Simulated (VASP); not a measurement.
A run of VASP 6.6.1:

The input INCAR:

```
PREC = Accurate
ENCUT = 600
EDIFF = 1E-6
ISMEAR = 0
SIGMA = 0.1
LREAL = F
LASPH = T
NELM = 100
ALGO = Normal
ISIF = 3
LWAVE = F
LCHARG = F
GGA = PE
IBRION = 2
NSW = 100
EDIFFG = -0.05
```

KPOINTS

```
Automatic mesh
0
Gamma
  8 8 8
```

The input POSCAR:

```
TiB
1.0
    0.0000000000      2.1010000000      2.1010000000
    2.1010000000      0.0000000000      2.1010000000
    2.1010000000      2.1010000000      0.0000000000
Ti B
1 1
Direct
    0.7500000000      0.7500000000      0.7500000000
    0.0000000000      0.0000000000      0.0000000000
```

Potentials or basis: VASP PAW PBE potentials, release 64 (Ti_sv, B).

Launch:

```sh
$ cat potpaw_PBE.64/Ti_sv/POTCAR potpaw_PBE.64/B/POTCAR > POTCAR
$ mpirun -np 1 vasp_std > vasp.out
```

Hardware: 1 thread of Intel(R) Xeon(R) 6975P-C (Granite Rapids), with other jobs on the host.

Q: Estimate the wall time of this run.

A: It took 14 s on 1 thread of Intel(R) Xeon(R) 6975P-C (Granite Rapids), on a shared host, peak memory 0.14 GiB. Counts: scf iterations 53, k points 29, ion steps 4.
